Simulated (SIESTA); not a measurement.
Crystal: BaC2.

```
Ba C
1.0
    -2.20352    2.20352    3.63449
     2.20352   -2.20352    3.63449
     2.20352    2.20352   -3.63449
Ba C
1 2
Direct
  0.00000 0.00000 0.00000
  0.41299 0.41299 0.00000
  0.58701 0.58701 0.00000
```

The cell comes from a database or a generator and needn't be the stable form of this composition.

| Property | Result |
| --- | --- |
| Program | SIESTA 5.4.2 |
| Task | single point |
| Functional | PBE |
| Potentials or basis | PseudoDojo 0.4 standard (PBE files) |
| Basis | DZP (energy shift 0.003 Ry; two zetas on semicore shells; d shell added on Ba) |
| Grid cutoff | 500 Ry |
| Energy shift | 0.003 Ry |
| k mesh | 9 × 9 × 9 |
| Occupations | fermi-dirac, width 0.05 eV |
| Spin | no spin polarisation |

On this cell: pressure 2.7 GPa; largest force 2.548 eV/Å; band gap on the k mesh 1.70 eV, indirect (least direct gap 2.42 eV).

The same run follows on a disturbed copy (atoms moved at random, drawn with an rms of 0.05 Å):

```
CELL_PARAMETERS angstrom
-2.20352 2.20352 3.63449
2.20352 -2.20352 3.63449
2.20352 2.20352 -3.63449
ATOMIC_POSITIONS crystal
Ba 0.00724 0.98409 0.99964
C 0.40291 0.41242 0.99864
C 0.57970 0.58688 0.00336
```

Q: What does the disturbed cell give?

A: The energy moves by +8.3 meV/atom; pressure 3.2 GPa; largest force 3.040 eV/Å; band gap on the k mesh 1.71 eV, indirect (least direct gap 2.43 eV).

Forces on the atoms (eV/Å):
```
Ba   0.149 -0.137 -0.016
C   -0.084  0.041 -3.022
C   -0.065  0.096  3.038
```

Stress tensor (GPa, compression positive):
```
 0.24 -0.16  0.07
-0.16  0.24  0.18
 0.07  0.18  9.07
```

Caveats: this set's barium file shifts pressures by up to 1 GPa against other sets; spin-orbit coupling is left out, which moves the levels of the heavy elements; an odd mesh through Γ misses points on the zone boundary, where band edges often lie; the basis of atomic orbitals isn't converged, which shifts pressures, moduli and gaps; forces of over 1 eV/Å show positions far from the minimum, so gaps and moduli don't describe the material at rest (some runs).

Cost: of two timed runs behind this (PBE single point; inputs of 3 atoms), the shorter took 42 s of wall time and the longer 44 s, on one thread of Arm Neoverse V1. Launch command: `siesta BaC2.fdf > BaC2.out 2>&1`. The hosts were shared, so the times are rough.
